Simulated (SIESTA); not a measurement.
**Ta3N4: single point with vdW-DF2**

Slab: Ta3N4, a slab with vacuum.

```
CELL_PARAMETERS angstrom
2.93800 0.00000 0.00000
-1.46900 2.54438 0.00000
0.00000 0.00000 23.64900
ATOMIC_POSITIONS crystal
N 0.00000 0.00000 0.31714
Ta 0.33333 0.66667 0.37809
N 0.00000 0.00000 0.43905
Ta 0.33333 0.66667 0.50000
N 0.00000 0.00000 0.56095
Ta 0.33333 0.66667 0.62191
N 0.00000 0.00000 0.68286
```

```
Program             : SIESTA 5.4.2
Task                : single point
Functional          : vdW-DF2
Potentials or basis : PseudoDojo 0.4 standard (PBE files)
Basis               : DZP (energy shift 0.003 Ry; two zetas on semicore shells)
Grid cutoff         : 800 Ry
Energy shift        : 0.003 Ry
k mesh              : 10 × 10 × 1
Occupations         : fermi-dirac, width 0.05 eV
Spin                : no spin polarisation
dipole correction   : yes
```

| Item | Value |
| --- | --- |
| Largest force | 7.581 eV/Å |
| Band gap on the k mesh | none (metal or under the smearing width) |

Forces in eV/Å, atoms in the order of the input:
```
N    0.000  0.000  5.117
Ta   0.000  0.000 -7.581
N    0.000  0.000  1.120
Ta   0.000  0.000  0.000
N    0.000  0.000 -1.120
Ta   0.000  0.000  7.581
N    0.000  0.000 -5.117
```

Stress tensor (GPa, compression positive):
```
10.79  0.00  0.00
 0.00 10.79  0.00
 0.00  0.00 -3.41
```

Levels at points of the mesh, in eV from the Fermi level:
```csv
k point,band 26,band 27,band 28,band 29,band 30,band 31,band 32,band 33
"(0.00, 0.00, 0.00)",-1.19,-1.16,-1.16,-0.36,0.97,0.97,1.24,2.50
"(0.50, 0.00, 0.00)",-2.41,-1.14,-0.82,-0.62,0.42,0.63,4.09,4.13
"(0.00, 0.50, 0.00)",-2.41,-1.14,-0.82,-0.62,0.42,0.63,4.09,4.13
"(0.50, 0.50, 0.00)",-2.41,-1.14,-0.82,-0.62,0.42,0.63,4.09,4.13
```

Wall time 6.1 min on 1 thread of Arm Neoverse V1, on a shared host, peak memory 0.93 GiB.

Caveat: short orbitals over semicore shells can move pressures by several GPa; the potentials were made for another functional, which shifts forces and pressure; the basis of atomic orbitals isn't converged, which shifts pressures, moduli and gaps. The run has no spin-orbit coupling, so splittings on Ta are missing.
